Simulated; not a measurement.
Runs of the program on CrSBr. The structure is orthorhombic, space group Pmmn (No. 59). Conventional cell: a = 3.540 Å, b = 4.755 Å, c = 8.394 Å, α = 90.00°, β = 90.00°, γ = 90.00°. Br (site symmetry mm2) is surrounded by 2 Cr at 2.51 Å. Around Cr (site symmetry mm2) lie 4 S at 2.39 to 2.42 Å and 2 Br at 2.51 Å. Around S (site symmetry mm2) lie 4 Cr at 2.39 to 2.42 Å. The cell is a database's computed one.

```tsv
task	level	cutoff (eV)	basis error allowed	gap on the mesh (eV)	pressure (GPa)	moment (μB)	V0 of scaled cells (Å³/atom)	B0 (GPa)	largest force (eV/Å)
equation of state	PBEsol	-	0.001 eV/atom	-	-	-	22.55	73	-
equation of state	PBEsol	-	0.002 eV/atom	-	-	-	22.55	73	-
band structure	LDA	258	0.002 eV/atom	0.16	-5.3	6.00	-	-	(b)
band structure	PBEsol	258	0.002 eV/atom	0.32	-2.9	6.00	-	-	0.34
single point	PBEsol	280	0.001 eV/atom	0.32	-2.9	6.00	-	-	0.34
band structure	r2SCAN	258	0.002 eV/atom	(a)	-0.1	6.00	-	-	0.02
```

Alike in all rows: potentials or basis all-electron LAPW, scalar-relativistic; spin collinear, ferromagnetic start; cell as given; k mesh 8 × 6 × 3; smearing fermi-dirac 0.05 eV.

**Question.** Fill in the values left out.

**Answer.** (a) 1.07; (b) 0.50.

Caveats: only a ferromagnetic start was run, and an antiferromagnetic order may lie lower in energy (some runs); the cell was scaled at fixed shape and fractional positions, which overstates the stiffness of a crystal with free parameters, most of all of layers and chains (some runs); an odd mesh through Γ misses points on the zone boundary, where band edges often lie (some runs).

A k mesh can miss the band edges, and the runs leave out spin-orbit coupling on Br.

Not every run made on this cell is shown here.

Wall-clock times with 6 atoms in the input: PBEsol single point, 75 s; LDA band structure, 96 s; PBEsol band structure, 1.8 min; r2SCAN band structure, 1.8 min; PBEsol equation of state (2 runs), 7.1 to 24 min each. They ran on 4 threads of various AMD EPYC and Arm Neoverse processors. The times give a sense of scale, and aren't a controlled comparison. The hosts were shared with other jobs. The program was a development build.
